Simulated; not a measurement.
**ZrH2 under strains and displacements**

Level of theory: DFT PBE, scalar-relativistic, plane waves, PAW.

Plane waves to 420 eV, a k mesh through Γ of 16×16×16 on the computed 3-atom cell and Gaussian smearing (0.10 eV); no spin polarisation.

Reference cell:

```
Zr H
1.0
     0.00000    2.40922    2.40922
     2.40922    0.00000    2.40922
     2.40922    2.40922    0.00000
Zr H
1 2
Direct
  0.00000 0.00000 0.00000
  0.75000 0.75000 0.75000
  0.25000 0.25000 0.25000
```

Each variant moves atoms of this cell by the vectors given, if any (Å), and then applies a symmetric strain (tensor components, Cartesian axes). The reference cell isn't relaxed at this level. Energies are per atom at zero smearing, counted from the lowest variant. Pressure is positive in compression.

1. strain (xx yy zz yz xz xy, %) 1.64 1.64 1.64 0.00 0.00 0.00
2. strain (xx yy zz yz xz xy, %) -1.96 -1.96 -1.96 0.00 0.00 0.00
3. strain (xx yy zz yz xz xy, %) -2.89 -2.89 -2.89 0.00 0.00 0.00
4. strain (xx yy zz yz xz xy, %) 1.92 1.92 1.92 0.00 0.00 0.00

| variant | ΔE (meV/atom) | P (GPa) | largest force (eV/Å) | gap on mesh (eV) | space group |
| --- | --- | --- | --- | --- | --- |
| 1 | ? | ? | ? | ? | ? |
| 2 | 0.0 | 7.83 | 0.00 | 0 | Fm-3m |
| 3 | 15.7 | 12.74 | 0.00 | 0 | Fm-3m |
| 4 | 4.0 | -7.48 | 0.00 | 0 | Fm-3m |

Give the withheld rows.

| variant | ΔE (meV/atom) | P (GPa) | largest force (eV/Å) | gap on mesh (eV) | space group |
| --- | --- | --- | --- | --- | --- |
| 1 | 0.5 | -6.64 | 0.00 | 0 | Fm-3m |

Time and hardware: 4 timed runs behind this (PBE single point; inputs of 3 atoms) needed 6.9 to 9.3 s of wall time each, on one thread (processor not recorded). Launch command: `dft run input.yaml --threads 1 --pin off --max-ram 1331MiB --backend cpu --events-out ev --progress --plain --runs-dir out`. The program was a development build.
